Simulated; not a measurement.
# GeBr4: gradients and densities at the nuclei, part 2 of 3

What field gradients would nuclear probes meet in GeBr4? The gradients are computed first, then checked by further runs. The cell is a computed entry of the Materials Project. Planned: a single point, then r2SCAN, then a check of preconditioner.

DFT, PBE, plane-wave PAW, default files, scalar-relativistic, as far as a step names no other.

### Step 3. Functional r2SCAN

The input, input.yaml:

```yaml
crystal:
  lattice:
    - [10.4263008847, 0.0, 0.0]
    - [0.0, 6.88393736, 0.0]
    - [-2.3490439748, 0.0, 10.3626178718]
  atoms:
    - { symbol: Ge, position: [0.2503571, 0.0714581, 0.14157311] }
    - { symbol: Ge, position: [0.2503571, 0.4285419, 0.64157311] }
    - { symbol: Ge, position: [0.7496429, 0.5714581, 0.35842689] }
    - { symbol: Ge, position: [0.7496429, 0.9285419, 0.85842689] }
    - { symbol: Br, position: [0.42824346, 0.06709768, 0.31132751] }
    - { symbol: Br, position: [0.42824346, 0.43290232, 0.81132751] }
    - { symbol: Br, position: [0.69843692, 0.08670397, 0.029463] }
    - { symbol: Br, position: [0.57175654, 0.56709768, 0.18867249] }
    - { symbol: Br, position: [0.80727053, 0.61479625, 0.91395729] }
    - { symbol: Br, position: [0.57175654, 0.93290232, 0.68867249] }
    - { symbol: Br, position: [0.07764852, 0.58184567, 0.69895299] }
    - { symbol: Br, position: [0.19272947, 0.11479625, 0.58604271] }
    - { symbol: Br, position: [0.69843692, 0.41329603, 0.529463] }
    - { symbol: Br, position: [0.19272947, 0.38520375, 0.08604271] }
    - { symbol: Br, position: [0.80727053, 0.88520375, 0.41395729] }
    - { symbol: Br, position: [0.92235148, 0.41815433, 0.30104701] }
    - { symbol: Br, position: [0.07764852, 0.91815433, 0.19895299] }
    - { symbol: Br, position: [0.92235148, 0.08184567, 0.80104701] }
    - { symbol: Br, position: [0.30156308, 0.91329603, 0.970537] }
    - { symbol: Br, position: [0.30156308, 0.58670397, 0.470537] }
kpoints:
  mp_grid: { grid: [3, 4, 3] }
scf:
  occupations: { method: fermi_dirac, width: 0.02 }
hamiltonian:
  xc: r2scan
  pseudopotentials: { kind: paw }
output:
  forces: true
  stress: true
  populations: true
  efg:
    quadrupole_moments_barn: { Ge: -0.196, Br: 0.2579 }
    contact_densities: true
```

On the command line:

```console
dft run input.yaml --threads 1 --pin off --max-ram 3072MiB --backend cpu --events-out ev --progress --plain --runs-dir out
```

The program printed:

```text
Warning: RAYON_NUM_THREADS=1 ignored (pool sized by the plan → 1); use --threads N
Engine: dft, aarch64-unknown-linux-gnu
Pseudopotentials: kind: paw
Pseudopotential: Ge, paw, valence charge 14, recommended cutoff 500 eV (meta_gga), Ge.paw
Pseudopotential: Br, paw, valence charge 7, recommended cutoff 500 eV (meta_gga), Br.paw
Functional definition: r2SCAN
  parameter k0 = 0.174
  parameter k1 = 0.065
  parameter a1 = 4.9479
  exchange = r2scan_x(k0 = k0, k1 = k1, a1 = a1)
  correlation = r2scan_c
Crystal: 20 atoms, lattice volume = 743.767 Å³
Basis set: ecut = 500 eV, 18881 PW (Γ), exchange–correlation on 320×216×320 points (64 copies of the dense FFT grid, shifted against one another)
Bands: 104, of which v1, the nominal top of the filled ones, is band 84 counted from 1 (83 counted from 0)
Symmetry: 4 space group operations
Space group: P21/c (ITA 14), of the structure as read, at distance tolerance 9.1e-5 Å
k-points: 15 of 36
Non-local potential: Ge, projectors of the file, l = 0: 2, l = 1: 2, l = 2: 3, l = 3: 1
Non-local potential: Br, projectors of the file, l = 0: 2, l = 1: 2, l = 2: 2
PAW form: soft (Blöchl's): semilocal exchange-correlation on the pseudo side does not see the compensation charge
PAW frozen core: Ge, regenerated for the run's functional (the file was generated under x = pbe(κ = 0.804, μ = 0.2195149727645171), c = pbe(β = 0.06672455060314922))
PAW frozen core: Br, regenerated for the run's functional (the file was generated under x = pbe(κ = 0.804, μ = 0.2195149727645171), c = pbe(β = 0.06672455060314922))
PAW one-centre angular grid: Ge, 590 points (default); XC on 160 Gauss nodes
PAW one-centre angular grid: Br, 302 points (default); XC on 160 Gauss nodes
Initial density: superposition of atomic densities (neutral atoms: chi_scale 0, normalization atom), corrected by the library's trained network
Initial wavefunctions: pseudopotential atomic-orbital guess
Functional: x = r2scan, c = r2scan; τ floored in thin density (d = 2e-4 eV/Å³)
SCF iter   1: F=—  HF=-61911.239836 eV  |F-HF|=—  |Δ(HF+E_count)|=         —  Δρ=3.27e-3  dr2=1.07e-1  dr2_τ=1.11e-1  ethr=1.77e-3  ⟨swp⟩=7.0  Hψ=6867  notcnv=0  defer=37
preconditioner: auto → Resta (q_TF=auto, 2.129 Å⁻¹)  ε∞=2.9  [insulator: Δε(μ)=3.492 eV  Ē_g=11.199 eV  σ=0.020 eV  W_gap=1.00  n_scr=124 (ndim 8)  ℏωp=15.4 eV  f_vac=0.101  D(μ)=0.00/eV (n_scr^D=0)  ε∞_Penn≈2.9]
SCF iter   2: F=—  HF=-61911.321414 eV  |F-HF|=—  |Δ(HF+E_count)|=   8.16e-2  Δρ=1.32e-3  dr2=1.12e-2  dr2_τ=5.19e-4  ethr=6.39e-5  ⟨swp⟩=2.3  Hψ=3125  notcnv=0  defer=240
SCF iter   3: F=—  HF=-61911.323965 eV  |F-HF|=—  |Δ(HF+E_count)|=   2.55e-3  Δρ=4.88e-4  dr2=1.34e-3  dr2_τ=2.05e-5  ethr=6.66e-6  ⟨swp⟩=2.9  Hψ=2673  notcnv=0  defer=240
SCF iter   4: F=—  HF=-61911.324385 eV  |F-HF|=—  |Δ(HF+E_count)|=   4.20e-4  Δρ=6.56e-5  dr2=2.49e-5  dr2_τ=1.16e-6  ethr=7.95e-7  ⟨swp⟩=3.0  Hψ=2820  notcnv=0  defer=240
SCF iter   5: F=—  HF=-61911.324487 eV  |F-HF|=—  |Δ(HF+E_count)|=   1.01e-4  Δρ=1.57e-5  dr2=2.27e-6  dr2_τ=1.30e-7  ethr=1.48e-8  ⟨swp⟩=2.0  Hψ=2387  notcnv=0  defer=240
SCF iter   6: F=—  HF=-61911.324488 eV  |F-HF|=—  |Δ(HF+E_count)|=   1.78e-6  Δρ=6.45e-6  dr2=6.99e-7  dr2_τ=2.33e-8  ethr=1.35e-9  ⟨swp⟩=2.0  Hψ=2580  notcnv=0  defer=240
SCF iter   7: F=-61911.324488 eV  HF=-61911.324488 eV  |F-HF|=2.72e-8  |Δ(HF+E_count)|=   8.12e-8  Δρ=1.95e-6  dr2=3.06e-8  dr2_τ=1.18e-9  ethr=5.95e-11  ⟨swp⟩=15.0  Hψ=9577  notcnv=0
SCF 1 converged in 7 iterations: F = -61911.324488 eV  dr2 = 3.06e-8
SCF converged after 7 iterations
Free energy (F): -61911.324488 eV
Harris-Foulkes:  -61911.324488 eV  (|F-HF|=2.72e-8)
Internal energy: -61911.324488 eV  (E = F + TS)
E sigma→0 (E₀):  -61911.324488 eV
Fermi energy:    1.662742 eV
--- Per-component energies (eV) ---
  E_band       = -1627.364832
  E_kinetic    = 2568.978844
  E_local      = -18340.726195  (includes V_loc(G=0)·N_el)
  E_nonlocal   = 2811.861379
  E_hartree    = 7400.875979
  E_xc         = -4271.938974
  E_vxc        = -2085.031362  (∫ρ·V_xc dr)
  E_paw        = -44473.580226  (= ΣΔE_a)
  E_vpaw       = -1494.027852  (= ΣTr[D̂ρ^β])
  E_aug_tail   = 0.000062  (compensation charges beyond the density's cutoff)
  E_vtau       = 109.828809  (kinetic-family band-sum trace: ∫τ·v_τ [+ j·A + Jᵃ·Aᵃ] dr)
  E_ewald      = -7599.921196
  E_core_change = -6.874163  (= ΣΔE_core)
  E_smearing   = -0.000000  (= −TS)
  E_closure    = -0.000000  (closes the sum)
  Σ components = -61911.324488   (vs F -61911.324488, Δ=0.00e0)
--- Forces (eV/Å), atoms counted from 1 ---
  atom   1  Ge     0.00660106     0.00536870     0.00644964
  atom   2  Ge     0.00660106    -0.00536870     0.00644964
  atom   3  Ge    -0.00660106     0.00536870    -0.00644964
  atom   4  Ge    -0.00660106    -0.00536870    -0.00644964
  atom   5  Br    -0.00801835     0.00223328    -0.00139313
  atom   6  Br    -0.00801835    -0.00223328    -0.00139313
  atom   7  Br    -0.00746498    -0.00207294     0.01120366
  atom   8  Br     0.00801835     0.00223328     0.00139313
  atom   9  Br    -0.00532501    -0.00252432    -0.00150161
  atom  10  Br     0.00801835    -0.00223328     0.00139313
  atom  11  Br    -0.00478852     0.00198388     0.00453885
  atom  12  Br     0.00532501    -0.00252432     0.00150161
  atom  13  Br    -0.00746498     0.00207294     0.01120366
  atom  14  Br     0.00532501     0.00252432     0.00150161
  atom  15  Br    -0.00532501     0.00252432    -0.00150161
  atom  16  Br     0.00478852    -0.00198388    -0.00453885
  atom  17  Br    -0.00478852    -0.00198388     0.00453885
  atom  18  Br     0.00478852     0.00198388    -0.00453885
  atom  19  Br     0.00746498     0.00207294    -0.01120366
  atom  20  Br     0.00746498    -0.00207294    -0.01120366
  max |Σ_I F_I| component: 3.47e-18 eV/Å
--- Stress (GPa, compression-positive) ---
        0.057018      -0.000000      -0.017309
       -0.000000       0.049048       0.000000
       -0.017309       0.000000       0.039780
  P = ⅓ Tr σ = 0.0486 GPa (0.486 kbar)
--- PAW observables at the nuclei: V_zz in 10²¹ V/m², potentials from the cell's mean, atoms counted from 1 ---
  atom   1  Ge V_zz =    -0.155690   η = 0.4985   by run symmetry: allowed   C_q = +0.7379 MHz
            electrostatic potential = -4314.136760 V   contact ρ = 210050.648572 e/Å³
  atom   2  Ge V_zz =    -0.155690   η = 0.4985   by run symmetry: allowed   C_q = +0.7379 MHz
            electrostatic potential = -4314.136760 V   contact ρ = 210050.648572 e/Å³
  atom   3  Ge V_zz =    -0.155690   η = 0.4985   by run symmetry: allowed   C_q = +0.7379 MHz
            electrostatic potential = -4314.136760 V   contact ρ = 210050.648572 e/Å³
  atom   4  Ge V_zz =    -0.155690   η = 0.4985   by run symmetry: allowed   C_q = +0.7379 MHz
            electrostatic potential = -4314.136760 V   contact ρ = 210050.648572 e/Å³
  atom   5  Br V_zz =   +59.210626   η = 0.0228   by run symmetry: allowed   C_q = +369.2371 MHz
            electrostatic potential = -4903.231189 V   contact ρ = 293005.945422 e/Å³
  atom   6  Br V_zz =   +59.210626   η = 0.0228   by run symmetry: allowed   C_q = +369.2371 MHz
            electrostatic potential = -4903.231189 V   contact ρ = 293005.945422 e/Å³
  atom   7  Br V_zz =   +59.189681   η = 0.0230   by run symmetry: allowed   C_q = +369.1065 MHz
            electrostatic potential = -4903.236501 V   contact ρ = 293006.011062 e/Å³
  atom   8  Br V_zz =   +59.210626   η = 0.0228   by run symmetry: allowed   C_q = +369.2371 MHz
            electrostatic potential = -4903.231189 V   contact ρ = 293005.945422 e/Å³
  atom   9  Br V_zz =   +58.965624   η = 0.0079   by run symmetry: allowed   C_q = +367.7093 MHz
            electrostatic potential = -4903.210063 V   contact ρ = 293006.016413 e/Å³
  atom  10  Br V_zz =   +59.210626   η = 0.0228   by run symmetry: allowed   C_q = +369.2371 MHz
            electrostatic potential = -4903.231189 V   contact ρ = 293005.945422 e/Å³
  atom  11  Br V_zz =   +58.562358   η = 0.0094   by run symmetry: allowed   C_q = +365.1945 MHz
            electrostatic potential = -4903.216883 V   contact ρ = 293006.120717 e/Å³
  atom  12  Br V_zz =   +58.965624   η = 0.0079   by run symmetry: allowed   C_q = +367.7093 MHz
            electrostatic potential = -4903.210063 V   contact ρ = 293006.016413 e/Å³
  atom  13  Br V_zz =   +59.189681   η = 0.0230   by run symmetry: allowed   C_q = +369.1065 MHz
            electrostatic potential = -4903.236501 V   contact ρ = 293006.011062 e/Å³
  atom  14  Br V_zz =   +58.965624   η = 0.0079   by run symmetry: allowed   C_q = +367.7093 MHz
            electrostatic potential = -4903.210063 V   contact ρ = 293006.016413 e/Å³
  atom  15  Br V_zz =   +58.965624   η = 0.0079   by run symmetry: allowed   C_q = +367.7093 MHz
            electrostatic potential = -4903.210063 V   contact ρ = 293006.016413 e/Å³
  atom  16  Br V_zz =   +58.562358   η = 0.0094   by run symmetry: allowed   C_q = +365.1945 MHz
            electrostatic potential = -4903.216883 V   contact ρ = 293006.120717 e/Å³
  atom  17  Br V_zz =   +58.562358   η = 0.0094   by run symmetry: allowed   C_q = +365.1945 MHz
            electrostatic potential = -4903.216883 V   contact ρ = 293006.120717 e/Å³
  atom  18  Br V_zz =   +58.562358   η = 0.0094   by run symmetry: allowed   C_q = +365.1945 MHz
            electrostatic potential = -4903.216883 V   contact ρ = 293006.120717 e/Å³
  atom  19  Br V_zz =   +59.189681   η = 0.0230   by run symmetry: allowed   C_q = +369.1065 MHz
            electrostatic potential = -4903.236501 V   contact ρ = 293006.011062 e/Å³
  atom  20  Br V_zz =   +59.189681   η = 0.0230   by run symmetry: allowed   C_q = +369.1065 MHz
            electrostatic potential = -4903.236501 V   contact ρ = 293006.011062 e/Å³
--- Band table (eV; the first three rows and the last of 15) ---
  k-point 0: bands = ["-24.8965", "-24.8965", "-24.8965", "-24.8965", "-24.8953", "-24.8953", "-24.8953", "-24.8953", "-24.8953", "-24.8953", "-24.8953", "-24.8952", "-24.8336", "-24.8336", "-24.8336", "-24.8336", "-24.8327", "-24.8327", "-24.8327", "-24.8327", "-14.8988", "-14.7719", "-14.7677", "-14.7474", "-13.8578", "-13.8352", "-13.8325", "-13.7965", "-13.7877", "-13.7706", "-13.7533", "-13.7524", "-13.7492", "-13.7313", "-13.7246", "-13.7227", "-7.2828", "-7.1819", "-7.1697", "-7.1470", "-3.4766", "-3.3598", "-3.3187", "-3.2793", "-3.2765", "-3.2407", "-3.2064", "-3.1722", "-3.1524", "-3.1522", "-3.0630", "-2.9761", "-1.5604", "-1.5275", "-1.4149", "-1.3746", "-1.3651", "-1.2773", "-1.2331", "-1.1865", "-1.1436", "-1.0272", "-0.9505", "-0.8664", "-0.8618", "-0.8295", "-0.7834", "-0.7665", "-0.7037", "-0.6942", "-0.6519", "-0.5056", "-0.5026", "-0.3852", "-0.3635", "-0.3553", "-0.3121", "-0.2960", "-0.2749", "-0.2600", "-0.2475", "-0.1807", "-0.1736", "-0.1352", "3.3779", "3.5413", "3.6331", "3.6549", "6.1719", "6.2137", "6.2307", "6.2926", "6.3506", "6.4088", "6.4527", "6.5671", "6.5716", "6.7050", "6.7375", "6.7698", "7.1202", "8.4009", "8.6844", "8.7717"]
  k-point 1: bands = ["-24.8965", "-24.8965", "-24.8965", "-24.8965", "-24.8953", "-24.8953", "-24.8953", "-24.8953", "-24.8953", "-24.8953", "-24.8953", "-24.8952", "-24.8336", "-24.8336", "-24.8336", "-24.8336", "-24.8327", "-24.8327", "-24.8327", "-24.8327", "-14.8726", "-14.8127", "-14.7597", "-14.7462", "-13.8478", "-13.8314", "-13.8160", "-13.7843", "-13.7841", "-13.7775", "-13.7574", "-13.7504", "-13.7468", "-13.7434", "-13.7381", "-13.7312", "-7.2585", "-7.2082", "-7.1633", "-7.1518", "-3.4477", "-3.3761", "-3.3431", "-3.3066", "-3.2870", "-3.2353", "-3.1919", "-3.1917", "-3.1337", "-3.1262", "-3.0493", "-3.0107", "-1.5051", "-1.4954", "-1.4671", "-1.3950", "-1.3265", "-1.2837", "-1.1878", "-1.1763", "-1.1391", "-1.0255", "-0.9942", "-0.9433", "-0.8463", "-0.7777", "-0.7436", "-0.7200", "-0.7017", "-0.6294", "-0.5494", "-0.5258", "-0.4966", "-0.4391", "-0.4141", "-0.3688", "-0.3575", "-0.3154", "-0.3001", "-0.2533", "-0.2510", "-0.2400", "-0.1872", "-0.1708", "3.4846", "3.5469", "3.6313", "3.6370", "6.1717", "6.1889", "6.2141", "6.2610", "6.3660", "6.4298", "6.4330", "6.4928", "6.4952", "6.6349", "6.7434", "6.8355", "7.4250", "8.1015", "8.6824", "8.9800"]
  k-point 2: bands = ["-24.8965", "-24.8965", "-24.8965", "-24.8965", "-24.8953", "-24.8953", "-24.8953", "-24.8953", "-24.8953", "-24.8953", "-24.8952", "-24.8952", "-24.8336", "-24.8336", "-24.8336", "-24.8336", "-24.8327", "-24.8327", "-24.8327", "-24.8327", "-14.8649", "-14.7588", "-14.7576", "-14.7524", "-13.8434", "-13.8415", "-13.8271", "-13.8095", "-13.7921", "-13.7848", "-13.7814", "-13.7715", "-13.7630", "-13.7308", "-13.7267", "-13.7236", "-7.2450", "-7.1687", "-7.1629", "-7.1433", "-3.4201", "-3.3405", "-3.3134", "-3.2588", "-3.2333", "-3.2178", "-3.1924", "-3.1838", "-3.1272", "-3.1240", "-3.0937", "-2.9774", "-1.5554", "-1.5241", "-1.5164", "-1.4223", "-1.4068", "-1.3058", "-1.1893", "-1.1126", "-1.0814", "-1.0716", "-0.9831", "-0.9498", "-0.9428", "-0.8606", "-0.7731", "-0.6979", "-0.6831", "-0.6679", "-0.5800", "-0.5228", "-0.4584", "-0.4357", "-0.4239", "-0.3648", "-0.3354", "-0.3298", "-0.2861", "-0.2645", "-0.2431", "-0.2119", "-0.1686", "-0.1537", "3.4842", "3.5171", "3.6008", "3.6509", "6.1520", "6.2034", "6.2495", "6.3190", "6.3434", "6.4126", "6.4382", "6.4746", "6.5265", "6.5986", "6.6349", "6.7035", "7.3631", "8.5131", "8.7607", "8.8795"]
  k-point 14: bands = ["-24.8965", "-24.8965", "-24.8965", "-24.8965", "-24.8953", "-24.8953", "-24.8953", "-24.8953", "-24.8953", "-24.8953", "-24.8952", "-24.8952", "-24.8336", "-24.8336", "-24.8336", "-24.8336", "-24.8327", "-24.8327", "-24.8327", "-24.8327", "-14.7874", "-14.7874", "-14.7521", "-14.7521", "-13.8597", "-13.8597", "-13.8409", "-13.8409", "-13.7849", "-13.7849", "-13.7792", "-13.7792", "-13.7433", "-13.7433", "-13.7313", "-13.7313", "-7.1737", "-7.1737", "-7.1587", "-7.1587", "-3.3327", "-3.3327", "-3.2542", "-3.2542", "-3.2358", "-3.2358", "-3.1740", "-3.1740", "-3.0904", "-3.0904", "-3.0461", "-3.0461", "-1.5109", "-1.5109", "-1.4640", "-1.4640", "-1.3758", "-1.3758", "-1.2308", "-1.2308", "-1.1289", "-1.1289", "-1.0256", "-1.0256", "-0.8726", "-0.8726", "-0.7921", "-0.7921", "-0.6339", "-0.6339", "-0.5372", "-0.5372", "-0.4646", "-0.4646", "-0.4049", "-0.4049", "-0.3278", "-0.3278", "-0.2654", "-0.2654", "-0.2069", "-0.2069", "-0.1801", "-0.1801", "3.5394", "3.5394", "3.6221", "3.6221", "6.1291", "6.1291", "6.1958", "6.1958", "6.3800", "6.3800", "6.4419", "6.4419", "6.5001", "6.5001", "6.5829", "6.5829", "8.3148", "8.3148", "8.6977", "8.6977"]
--- Löwdin populations: 20 sites ---
  site symbol       q [e]
     0     Ge     13.3318
     1     Ge     13.3318
     2     Ge     13.3318
     3     Ge     13.3318
     4     Br      7.1110
     5     Br      7.1110
     6     Br      7.1069
     7     Br      7.1110
     8     Br      7.1091
     9     Br      7.1110
    10     Br      7.1099
    11     Br      7.1091
    12     Br      7.1069
    13     Br      7.1091
    14     Br      7.1091
    15     Br      7.1099
    16     Br      7.1099
    17     Br      7.1099
    18     Br      7.1069
    19     Br      7.1069
  spilling = 0.005507 (of n_electrons = 168.000000)
```

Run time: 3.2 min. Hardware: 1 thread of Arm Neoverse V2, shared host; peak memory 2.6 GiB.

The run ends with gap on the mesh 3.46 eV, largest force 0.014 eV/Å, pressure 0.0 GPa.

What changed since step 2 (V_zz in 10²¹ V/m²):

| site | atoms | V_zz, PBE | V_zz, r2SCAN | η, PBE | η, r2SCAN |
| --- | --- | --- | --- | --- | --- |
| Ge | 1, 2, 3, … | -0.15 | -0.16 | 0.41 | 0.50 |
| Br5 | 5, 6, 8, … | 59.4 | 59.2 | 0.02 | 0.02 |
| Br7 | 7, 13, 19, … | 59.3 | 59.2 | 0.02 | 0.02 |
| Br9 | 9, 12, 14, … | 59.0 | 59.0 | 0.01 | 0.01 |
| Br11 | 11, 16, 17, … | 58.7 | 58.6 | 0.01 | 0.01 |

The sizes of the gradients above 0.15 moved by 0.2 % in the median, 2.4 % at the site that moves most (small gradients counted from 0.15; Ge, -0.15 to -0.16). The cutoff follows the datasets, from 420 to 500 eV.

(Part 2 of 3 ends here.)
